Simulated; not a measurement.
# Maleic anhydride (C4H2O3): one species, many methods

Aim: compute maleic anhydride (C4H2O3) with functionals from several rungs and with coupled cluster. The yardstick is the atomisation energy at the CCSD(T) limit.

The runs use an electronic-structure code, Gaussian basis; functionals in def2-TZVPP, the program's frozen cores in correlated methods.

Plan: LDA (SPW92), PBE-D4, revPBE-D4, BLYP-D4, r2SCAN-D4, B97M-V, PBE0-D4, B3LYP-D4, r2SCANh-D4, r2SCAN0-D4, HSE06-D4, BHLYP-D4, CAM-B3LYP-D4, LC-ωPBE, ωB97X-V, ωB97M-V, B2PLYP, PBE-QIDH; CCSD(T)/def2-SVP; CCSD(T)/def2-TZVPP; MP2/def2-QZVPP; extrapolation to the limit; RPA on PBE.

### Step 1. The geometry

The geometry comes from an earlier relaxation with PBE0-D4 in a triple-zeta def2 set; it is a stationary point, not always the lowest conformer.

SMILES `O=C1C=CC(=O)O1`, 9 atoms, charge 0, spin multiplicity 1.

Atoms are counted from 1 here; the program's logs count them from 0.

Bond lengths: O1–C2 1.187 Å, C2–C3 1.483 Å, C2–O7 1.379 Å, C3–C4 1.327 Å, C3–H8 1.080 Å, C4–C5 1.483 Å, C4–H9 1.080 Å, C5–O6 1.187 Å, C5–O7 1.379 Å. Angles: O1–C2–C3 129.7°, O1–C2–O7 122.7°, C3–C2–O7 107.7°, C2–C3–C4 107.9°, C2–C3–H8 122.1°, C4–C3–H8 129.9°, C3–C4–C5 107.9°, C3–C4–H9 129.9°, C5–C4–H9 122.1°, C4–C5–O6 129.7°, C4–C5–O7 107.7°, O6–C5–O7 122.7°, C2–O7–C5 108.7°.

### Step 2. LDA

This LDA is Slater exchange with PW92 correlation.

File in.yaml:

```yaml
crystal:
  periodic: [false, false, false]
  atoms:
    - {symbol: O, position_ang: [1.560547, -0.927061, -1.680228]}
    - {symbol: C, position_ang: [0.818745, -0.413085, -0.909861]}
    - {symbol: C, position_ang: [0.132019, -0.989585, 0.271567]}
    - {symbol: C, position_ang: [-0.597742, -0.031540, 0.828149]}
    - {symbol: C, position_ang: [-0.413838, 1.205063, 0.030201]}
    - {symbol: O, position_ang: [-0.884755, 2.283145, 0.184736]}
    - {symbol: O, position_ang: [0.450248, 0.912022, -1.003188]}
    - {symbol: H, position_ang: [0.257678, -2.022029, 0.561735]}
    - {symbol: H, position_ang: [-1.234403, -0.063232, 1.699689]}
basis:
  gaussian: {orbitals: def2-TZVPP}
hamiltonian: {xc: lda}
output: {orbitals: {seedname: orbitals}}
```

Run with:

```sh
$ dft run in.yaml --threads 4 --pin off --events-out ev --progress --plain --max-ram 10444MiB
```

Further steps of the session: PBE-D4 (GGA); revPBE-D4 (GGA); BLYP-D4 (GGA); r2SCAN-D4 (meta-GGA); B97M-V (meta-GGA); PBE0-D4 (hybrid); B3LYP-D4 (hybrid); r2SCANh-D4 (hybrid); r2SCAN0-D4 (hybrid); HSE06-D4 (hybrid); BHLYP-D4 (hybrid); CAM-B3LYP-D4 (range-separated); LC-ωPBE (range-separated); ωB97X-V (range-separated); ωB97M-V (range-separated); B2PLYP (double hybrid); PBE-QIDH (double hybrid); CCSD(T) in def2-SVP; CCSD(T) in def2-TZVPP; MP2 in def2-QZVPP; RPA on PBE orbitals.

Q: Predict the results of all the runs planned. Wanted: atomisation energy, CCSD(T)/CBS; farthest beyond LDA; mean size of error, GGA; mean size of error, meta-GGA; mean size of error, hybrid; mean size of error, range-separated; mean size of error, double hybrid; gap, smallest and largest; T1 diagnostic.

**Answer**, as computed:

```
                               quantity                                      value
        atomisation energy, CCSD(T)/CBS                            1085.0 kcal/mol
functionals within 5.4 kcal/mol (0.5 %)     B3LYP-D4, r2SCANh-D4, B2PLYP, PBE-QIDH
                    farthest beyond LDA                    PBE-D4 (+66.8 kcal/mol)
                mean size of error, GGA                              37.4 kcal/mol
           mean size of error, meta-GGA                              12.6 kcal/mol
             mean size of error, hybrid                              21.0 kcal/mol
    mean size of error, range-separated                               8.8 kcal/mol
      mean size of error, double hybrid                               3.7 kcal/mol
              gap, smallest and largest  2.85 eV (LDA (SPW92)), 10.56 eV (LC-ωPBE)
                          T1 diagnostic                                     0.0165
triples share of the correlation energy                                      4.7 %
```

The LDA atomisation energy is off by 225.3 kcal/mol (21 %): it overbinds. PBE-D4 is off by +66.8 kcal/mol. Double hybrids carry the basis error of their MP2 part in triple zeta, and no dispersion term here, so their miss is partly the set-up's. By mean error the best rung here is double hybrid (3.7 kcal/mol) and the worst beyond LDA is GGA (37.4 kcal/mol). Misses under about 5.4 kcal/mol are within the doubt on the reference itself, which lacks core-valence correlation, relativity and higher excitations. Hartree-Fock recovers 67 % of the binding; the rest is correlation. CCSD(T) in def2-SVP is off by -47.6 kcal/mol, which most functionals beat. The gap grows from 2.8 to 10.6 eV across the functionals, mostly with the share of exact exchange. Against the measured enthalpy of formation, CCSD(T)/CBS is off by +4.3 kcal/mol and PBE-D4 by -62.5 kcal/mol. Left out at every level are anharmonicity, which would lower the calculated values a little, and the spin-orbit lowering of the O, C atoms, which would raise them a little; core-valence correlation, missing in the reference, would lower it. The restricted reference is unstable towards a spin-broken one.

**Sources of the measured values.**

From CRC Handbook of Chemistry and Physics, for the gas of C4H2O3 at 298.15 K: enthalpy of formation -398.3 kJ/mol.

Run times: 23 of the runs behind this (inputs of 9 atoms) took 1.2 s to 3.5 min of wall time each (median 4.6 s), on 4 threads of Arm Neoverse V1. For example: BLYP-D4/def2-TZVPP single point, 2 s; revPBE-D4/def2-TZVPP single point, 2.4 s; B3LYP-D4/def2-TZVPP single point, 4.1 s; r2SCANh-D4/def2-TZVPP single point, 4.7 s; wB97M-V/def2-TZVPP single point, 10 s; CCSD(T)/def2-TZVPP single point, 3.5 min. The times give a sense of scale, and aren't a controlled comparison. The hosts were shared, and the program was a development build.
